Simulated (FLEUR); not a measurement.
# LaBi (Fm-3m) in FLEUR: a series of runs, part 2 of 2

FLEUR MaX-R8.1 (later development tree).

## 3. Equation of state, PBE, 33.95 Å³/atom (volume scaled by 0.96)

inp.xml reads:

```xml
<?xml version="1.0" encoding="UTF-8" standalone="no"?>
<fleurInput fleurInputVersion="0.39">
   <comment>
      LaBi                                                                                                
   </comment>
   <calculationSetup>
      <cutoffs Kmax="4.1" Gmax="12.7" GmaxXC="12.7" numbands="0"/>
      <scfLoop itmax="60" minDistance="0.00001" maxIterBroyd="15" imix="Anderson" alpha="0.05" precondParam="0.0" spinf="2.0" sdNocoIR="T"/>
      <coreElectrons ctail="T" frcor="F" kcrel="0" coretail_lmax="0"/>
      <xcFunctional name="pbe" relativisticCorrections="F"/>
      <magnetism jspins="1"/>
      <soc l_soc="F" theta="0.0" phi="0.0" spav="F"/>
      <expertModes spex="0" secvar="F"/>
      <geometryOptimization l_f="F" forcealpha="1.0" forcemix="BFGS" epsdisp="0.0005" epsforce="0.0002"/>
      <ldaU l_linMix="F" mixParam="0.05" spinf="1.0"/>
   </calculationSetup>
   <cell>
      <bzIntegration valenceElectrons="32.0" mode="hist" fermiSmearingEnergy="0.00183747">
         <kPointListSelection listName="default-1"/>
         <!-- k-points included here -->
         <xi:include xmlns:xi="http://www.w3.org/2001/XInclude" href="kpts.xml"> </xi:include>
      </bzIntegration>
      <!-- symmetry operations included here -->
      <xi:include xmlns:xi="http://www.w3.org/2001/XInclude" href="sym.xml"> </xi:include>
      <bulkLattice scale="0.9864848297">
         <bravaisMatrix>
            <row-1>    0.0000000000000000     6.2030260039994998     6.2030260039994998</row-1>
            <row-2>    6.2030260039994998     0.0000000000000000     6.2030260039994998</row-2>
            <row-3>    6.2030260039994998     6.2030260039994998     0.0000000000000000</row-3>
         </bravaisMatrix>
      </bulkLattice>
   </cell>
   <atomSpecies>
      <species name="Bismuth (Bi)" element="Bi" atomicNumber="83">
         <mtSphere radius="2.66" gridPoints="879" logIncrement="0.015"/>
         <atomicCutoffs lmax="11" lnonsphr="8"/>
         <electronConfig flipSpins="F">
            <coreConfig>(1s1/2) (2s1/2) (2p1/2) (2p3/2) (3s1/2) (3p1/2) (3p3/2) (4s1/2) (3d3/2) (3d5/2) (4p1/2) (4p3/2) (5s1/2) (4d3/2) (4d5/2) (4f5/2) (4f7/2)</coreConfig>
            <valenceConfig>(5p1/2) (5p3/2) (6s1/2) (5d3/2) (5d5/2) (6p1/2) (6p3/2)</valenceConfig>
            <stateOccupation state="(6p1/2)" spinUp="0.500000" spinDown="0.500000"/>
            <stateOccupation state="(6p3/2)" spinUp="1.000000" spinDown="1.000000"/>
         </electronConfig>
         <energyParameters s="6" p="6" d="5" f="5"/>
         <lo type="SCLO" l="1" n="5" eDeriv="0"/>
         <lo type="SCLO" l="1" n="5" eDeriv="1"/>
         <lo type="SCLO" l="0" n="6" eDeriv="2"/>
         <lo type="SCLO" l="2" n="5" eDeriv="2"/>
         <lo type="SCLO" l="3" n="5" eDeriv="2"/>
      </species>
      <species name="Lanthanum (La)" element="La" atomicNumber="57">
         <mtSphere radius="2.66" gridPoints="879" logIncrement="0.015"/>
         <atomicCutoffs lmax="11" lnonsphr="8"/>
         <electronConfig flipSpins="F">
            <coreConfig>(1s1/2) (2s1/2) (2p1/2) (2p3/2) (3s1/2) (3p1/2) (3p3/2) (4s1/2) (3d3/2) (3d5/2) (4p1/2) (4p3/2) (4d3/2) (4d5/2)</coreConfig>
            <valenceConfig>(5s1/2) (5p1/2) (5p3/2) (6s1/2) (5d3/2) (5d5/2)</valenceConfig>
            <stateOccupation state="(5d3/2)" spinUp="0.200000" spinDown="0.200000"/>
            <stateOccupation state="(5d5/2)" spinUp="0.300000" spinDown="0.300000"/>
         </electronConfig>
         <energyParameters s="6" p="5" d="5" f="4"/>
         <lo type="SCLO" l="0" n="5" eDeriv="0"/>
         <lo type="HELO" l="1" n="6" eDeriv="0"/>
         <lo type="HELO" l="1" n="6" eDeriv="1"/>
         <lo type="SCLO" l="2" n="5" eDeriv="2"/>
         <lo type="SCLO" l="3" n="4" eDeriv="2"/>
      </species>
   </atomSpecies>
   <atomGroups>
      <atomGroup species="Bismuth (Bi)">
         <relPos label="                   1">1.000/2.000 1.000/2.000 1.000/2.000</relPos>
         <force calculate="T" relaxXYZ="TTT"/>
      </atomGroup>
      <atomGroup species="Lanthanum (La)">
         <relPos label="                   2">.0000000000 .0000000000 .0000000000</relPos>
         <force calculate="T" relaxXYZ="TTT"/>
      </atomGroup>
   </atomGroups>
   <output dos="F" band="F" slice="F">
      <checks vchk="F" cdinf="F"/>
      <bandDOS minEnergy="-.5*Htr" maxEnergy="0.5*Htr" sigma="0.015" storeEVData="T"/>
      <vacuumDOS vacdos="F" integ="F" star="F" nstars="0" locx1="0.0" locy1="0.0" locx2="0.0" locy2="0.0" nstm="0" tworkf="0.0"/>
      <unfoldingBand unfoldBand="F" supercellX="1" supercellY="1" supercellZ="1"/>
      <plotting iplot="0" polar="F">
         <plot TwoD="T" vec1="  1.0  0.0  0.0" vec2="  0.0  1.0  0.0" vec3="  0.0  0.0  1.0" zero="  0.0  0.0  0.0" file="plot"/>
      </plotting>
      <chargeDensitySlicing numkpt="0" minEigenval="0.0" maxEigenval="0.0" nnne="0" pallst="F"/>
      <specialOutput eonly="F"/>
      <moessbauerParams electricFieldGradient="T" isomerShift="T" coreHyperfine="T" valenceHyperfine="T"/>
      <magneticCircularDichroism mcd="F" energyLo="-10.0" energyUp="0.0"/>
   </output>
  <!-- We include the file relax.xml here to enable relaxations (see documentation) -->
  <xi:include xmlns:xi="http://www.w3.org/2001/XInclude" href="relax.xml"> <xi:fallback/> </xi:include>
</fleurInput>
```

Potentials or basis: all-electron, FLAPW.

Run with:

```sh
inpgen -f crystal.txt -profile fastHighL
# inp.xml edited to the form shown
fleur_MPI
```

Wall time 48 s (1 thread of Arm Neoverse V1, shared host); peak memory 0.08 GiB.

It converged, with:

* Free energy: -818487.5495 eV
* Band gap on the k mesh: none (metal or under the smearing width)
* Valence electrons inside the program's atomic spheres: Bi 19.15; La 8.27 (radii Bi 2.66, La 2.66 bohr)

Caveat: spin-orbit coupling is left out, which moves the levels of the heavy elements.

## 4. Equation of state, PBE, 34.66 Å³/atom (volume scaled by 0.98)

Changes to inp.xml since step 3:

```diff
@@ -24,3 +24,3 @@
       <xi:include xmlns:xi="http://www.w3.org/2001/XInclude" href="sym.xml"> </xi:include>
-      <bulkLattice scale="0.9864848297">
+      <bulkLattice scale="0.9932883884">
          <bravaisMatrix>
```

Run with:

```sh
inpgen -f crystal.txt -profile fastHighL
# inp.xml edited to the form shown
fleur_MPI
```

It took 50 s on 1 thread of Arm Neoverse V1, shared host; peak memory 0.07 GiB.

It converged, with:

```
Free energy                                           : -818487.5863 eV
Band gap on the k mesh                                : none (metal or under the smearing width)
Valence electrons inside the program's atomic spheres : Bi 19.13; La 8.25 (radii Bi 2.66, La 2.66 bohr)
```

Caveat: spin-orbit coupling is left out, which moves the levels of the heavy elements.

## 5. Equation of state, PBE, 35.37 Å³/atom

Changes to inp.xml since step 4:

```diff
@@ -24,3 +24,3 @@
       <xi:include xmlns:xi="http://www.w3.org/2001/XInclude" href="sym.xml"> </xi:include>
-      <bulkLattice scale="0.9932883884">
+      <bulkLattice scale="1.0000000000">
          <bravaisMatrix>
```

Run with:

```sh
inpgen -f crystal.txt -profile fastHighL
# inp.xml edited to the form shown
fleur_MPI
```

It took 51 s on 1 thread of Arm Neoverse V1, shared host; peak memory 0.07 GiB.

Results (log left out):

* Free energy: -818487.6121 eV
* Band gap on the k mesh: none (metal or under the smearing width)
* Valence electrons inside the program's atomic spheres: Bi 19.12; La 8.23 (radii Bi 2.66, La 2.66 bohr)

Caveat: spin-orbit coupling is left out, which moves the levels of the heavy elements.

## 6. Equation of state, PBE, 36.08 Å³/atom (volume scaled by 1.02)

Changes to inp.xml since step 5:

```diff
@@ -24,3 +24,3 @@
       <xi:include xmlns:xi="http://www.w3.org/2001/XInclude" href="sym.xml"> </xi:include>
-      <bulkLattice scale="1.0000000000">
+      <bulkLattice scale="1.0066227096">
          <bravaisMatrix>
```

Potentials or basis: all-electron, FLAPW.

Run with:

```sh
inpgen -f crystal.txt -profile fastHighL
# inp.xml edited to the form shown
fleur_MPI
```

Run time: 53 s. Hardware: 1 thread of Arm Neoverse V1, shared host; peak memory 0.07 GiB.

It converged, with:

| Item | Value |
| --- | --- |
| Free energy | -818487.6277 eV |
| Band gap on the k mesh | none (metal or under the smearing width) |
| Valence electrons inside the program's atomic spheres | Bi 19.10; La 8.22 (radii Bi 2.66, La 2.66 bohr) |

Caveat: spin-orbit coupling is left out, which moves the levels of the heavy elements.

## 7. Equation of state, PBE, 36.78 Å³/atom (volume scaled by 1.04)

Changes to inp.xml since step 6:

```diff
@@ -24,3 +24,3 @@
       <xi:include xmlns:xi="http://www.w3.org/2001/XInclude" href="sym.xml"> </xi:include>
-      <bulkLattice scale="1.0066227096">
+      <bulkLattice scale="1.0131594038">
          <bravaisMatrix>
```

Run with:

```sh
inpgen -f crystal.txt -profile fastHighL
# inp.xml edited to the form shown
fleur_MPI
```

Run time: 54 s. Hardware: 1 thread of Arm Neoverse V1, shared host; peak memory 0.07 GiB.

Results (log left out):

```yaml
Free_energy: -818487.6342 eV
Band_gap_on_the_k_mesh: none (metal or under the smearing width)
Valence_electrons_inside_the_program's_atomic_spheres: Bi 19.09; La 8.21 (radii Bi 2.66, La 2.66 bohr)
```

Caveat: spin-orbit coupling is left out, which moves the levels of the heavy elements.

## 8. Equation of state, PBE, 37.49 Å³/atom (volume scaled by 1.06)

Changes to inp.xml since step 7:

```diff
@@ -24,3 +24,3 @@
       <xi:include xmlns:xi="http://www.w3.org/2001/XInclude" href="sym.xml"> </xi:include>
-      <bulkLattice scale="1.0131594038">
+      <bulkLattice scale="1.0196128224">
          <bravaisMatrix>
```

Run with:

```sh
inpgen -f crystal.txt -profile fastHighL
# inp.xml edited to the form shown
fleur_MPI
```

Run time: 56 s. Hardware: 1 thread of Arm Neoverse V1, shared host; peak memory 0.08 GiB.

It converged, with:

```yaml
Free_energy: -818487.6324 eV
Band_gap_on_the_k_mesh: none (metal or under the smearing width)
Valence_electrons_inside_the_program's_atomic_spheres: Bi 19.08; La 8.19 (radii Bi 2.66, La 2.66 bohr)
```

Caveat: spin-orbit coupling is left out, which moves the levels of the heavy elements.

## 9. Equation of state, PBE

Potentials or basis: all-electron, FLAPW.

No new run: the results of the series are fitted here.

What came out:

```yaml
Equilibrium_volume: 36.98 Å³/atom
Bulk_modulus: 47 GPa
Pressure_derivative_of_the_bulk_modulus: 4.3
```

Energy against volume, from the lowest point:
```tsv
volume (Å³/atom)	energy (meV/atom)
33.246	67.05
33.954	42.37
34.661	23.92
35.368	11.06
36.076	3.24
36.783	0.00
37.490	0.88
```

Caveat: spin-orbit coupling is left out, which moves the levels of the heavy elements. PBE usually gives volumes a little too large and moduli too small.

## 10. Comparison with measurements

Step 9. Measured bulk modulus of LaBi: 52 GPa (powder; “Tuning the electronic and the crystalline structure of LaBi by pressure”, 2016, arxiv:1607.03560). This calculation gives 47 GPa (-8.8 %). The fit is for a static lattice scaled at fixed shape and fixed fractional positions.
